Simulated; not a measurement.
# One atom moved along a line in BP

The calculation used an electronic-structure code, DFT PBE, scalar-relativistic, plane waves, PAW. Settings: plane waves to 420 eV, k-mesh 6×6×6 (Γ-centred), Gaussian smearing 0.05 eV. No spin polarisation. Energies are free energies at this smearing, counted from the undisturbed cell; pressure is positive in compression.

The starting cell (as given, not relaxed at this level; it stands at 1.1 GPa):

```
B P
1.0
     4.53800    0.00000    0.00000
     0.00000   -4.53800    0.00000
     0.00000    0.00000   -4.53800
B P
4 4
Direct
  0.00000 0.50000 0.50000
  0.50000 0.00000 0.50000
  0.50000 0.50000 0.00000
  0.00000 0.00000 0.00000
  0.75000 0.75000 0.75000
  0.25000 0.25000 0.75000
  0.25000 0.75000 0.25000
  0.75000 0.25000 0.25000
```

Atom 5 (P) is moved by x along the Cartesian unit vector (0.577, 0.577, 0.577); the cell and all other atoms stay fixed.

```tsv
x (Å)	ΔE (meV/cell)	force along x on the moved atoms (eV/Å)
-0.3000	796.3	4.60
-0.2250	477.9	3.85
-0.1500	225.8	2.83
-0.0750	59.8	1.55
0.0000	0.0	0.00
0.0750	67.3	-1.85
0.1500	286.4	-4.06
0.2250	688.6	-6.75
0.2625	970.6	-8.32
0.3000	1314.8	-10.07
```

Time and hardware: 10 of the runs behind this (PBE single point; inputs of 8 atoms) took 2.5 to 4.2 s of wall time each (median 3.1 s), on 2 threads of Arm Neoverse V2. The hosts were shared with other jobs. The program was a development build.
